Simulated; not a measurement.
**TaC: equation of state with PBE**

TaC:

```xyz
2
Lattice="0.0000 2.2230 2.2230 2.2230 0.0000 2.2230 2.2230 2.2230 0.0000" Properties=species:S:1:pos:R:3 pbc="T T T"
Ta    0.0000    0.0000    0.0000
C     2.2230    2.2230    2.2230
```

```yaml
Program: an electronic-structure code
Task: equation of state
Functional: PBE
Potentials_or_basis: built-in PAW
Cutoff: 420 eV
Density_cutoff: 1680 eV
k_mesh: 10 × 10 × 10
Occupations: fermi-dirac, width 0.05 eV
Spin: no spin polarisation
```

* Equilibrium volume: 11.20 Å³/atom
* Bulk modulus: 324 GPa
* Pressure derivative of the bulk modulus: 4.2

Energy against volume, from the lowest point:
| volume (Å³/atom) | energy (meV/atom) |
| --- | --- |
| 10.326 | 79.89 |
| 10.546 | 43.25 |
| 10.766 | 18.50 |
| 10.985 | 4.42 |
| 11.205 | 0.00 |
| 11.425 | 4.33 |
| 11.645 | 16.50 |

All runs of the series together: 10 s on 2 threads of Arm Neoverse V1, with other jobs on the host.

Spin-orbit coupling is left out, which matters for the levels of Ta. PBE usually gives volumes a little too large and moduli too small.
